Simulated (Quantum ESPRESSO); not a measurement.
**SiC (Moissanite 3C) in Quantum ESPRESSO: the effect of functional**

Crystal: SiC (Moissanite 3C).

```
CELL_PARAMETERS angstrom
0.00000 2.17900 2.17900
2.17900 0.00000 2.17900
2.17900 2.17900 0.00000
ATOMIC_POSITIONS crystal
Si 0.00000 0.00000 0.00000
C 0.75000 0.75000 0.75000
```

Alike in all runs:

| Quantity | Value |
| --- | --- |
| Program | Quantum ESPRESSO 7.5 |
| Task | phonons |
| Potentials or basis | GBRV 1.5 PBE |
| Cutoff | 612 eV |
| Density cutoff | 4898 eV |
| k mesh | 6 × 6 × 6, shifted |
| Occupations | fermi-dirac, width 0.05 eV |
| Spin | no spin polarisation |

Each run relaxes the cell or the atoms first.

One run gave: relaxed volume 10.78 Å³/atom; dielectric constant 6.80 mean; highest phonon frequency 756 cm⁻¹. Which functional did it use?
A. WC
B. vdW-DF-cx
C. revPBE
D. BLYP
E. PBE

D.

| functional | relaxed volume (Å³/atom) | dielectric constant (mean) | highest phonon frequency (cm⁻¹) |
| --- | --- | --- | --- |
| PBE | 10.49 | 6.99 | 776 |
| revPBE | 10.53 | 6.96 | 773 |
| BLYP | 10.78 | 6.80 | 756 |
| WC | 10.39 | 7.07 | 785 |
| vdW-DF-cx | 10.41 | 7.02 | 785 |

Caveats: the potentials were made for another functional, which shifts forces and pressure (some runs); before the sum rule the acoustic modes lie tens of cm⁻¹ from zero, a sign that the density grid also shifts the optical modes (some runs).

Not every run made on this cell is shown here.

Wall-clock times: WC phonon run, 53 s; PBE phonon run, 55 s; revPBE phonon run, 58 s; BLYP phonon run, 59 s; vdW-DF-cx phonon run, 4.8 min. They ran on one thread of Arm Neoverse V2. The times give a sense of scale, and aren't a controlled comparison. The hosts were shared with other jobs.
